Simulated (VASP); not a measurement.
BaSn3:

```
CELL_PARAMETERS angstrom
7.22790 0.00000 0.00000
-3.61395 6.25955 0.00000
0.00000 0.00000 5.46900
ATOMIC_POSITIONS crystal
Ba 0.33333 0.66667 0.25000
Ba 0.66667 0.33333 0.75000
Sn 0.71861 0.85930 0.75000
Sn 0.85930 0.71861 0.25000
Sn 0.14069 0.85930 0.75000
Sn 0.28139 0.14069 0.25000
Sn 0.14069 0.28139 0.75000
Sn 0.85930 0.14069 0.25000
```

| Property | Result |
| --- | --- |
| Program | VASP 6.6.1 |
| Task | relaxation of cell and atoms |
| Functional | PBE |
| Potentials or basis | VASP PAW PBE potentials, release 64 (Ba_sv, Sn_d) |
| Cutoff | 600 eV |
| k mesh | 6 × 6 × 7 |
| Occupations | methfessel-paxton, width 0.1 eV |
| Spin | no spin polarisation |

At the start: pressure 2.4 GPa; volume 30.93 Å³/atom.

Problem. Where does the relaxation end?

Solution. Over 10 steps the energy falls by 13.2 meV/atom and the volume is 32.63 Å³/atom (+5.5 %); space group P6_3/mmc (No. 194, to 0.05 Å).

Step by step:
```tsv
step	energy change (eV)	largest force (eV/Å)	pressure (GPa)	volume (Å³)
1	0.0000	0.2516	2.43	247.44
2	-0.0918	0.1302	-0.66	264.65
3	-0.1019	0.0469	0.01	260.27
4	-0.1018	0.0532	-0.03	260.53
5	-0.1034	0.0428	-0.02	260.69
6	-0.1050	0.0133	0.00	261.16
7	-0.1051	0.0173	-0.02	261.10
8	-0.1052	0.0029	0.04	260.87
9	-0.1052	0.0050	0.05	260.88
10	-0.1052	0.0012	0.01	261.06
```

Final structure:
```
Ba Sn
1.0
     7.39919    0.00000    0.00000
    -3.69959    6.40788    0.00000
     0.00000    0.00000    5.50609
Ba Sn
2 6
Direct
  0.33333 0.66667 0.25000
  0.66667 0.33333 0.75000
  0.71870 0.85935 0.75000
  0.85935 0.71870 0.25000
  0.14065 0.85935 0.75000
  0.28130 0.14065 0.25000
  0.14065 0.28130 0.75000
  0.85935 0.14065 0.25000
```

The PBE cell relaxation behind this (8 atoms in its input) needed 19 min of wall time on 2 MPI ranks of AMD EPYC 9R45 (Zen 5). The command was `mpirun -np 2 vasp_std > vasp.out`. The host was shared, so the time is rough.
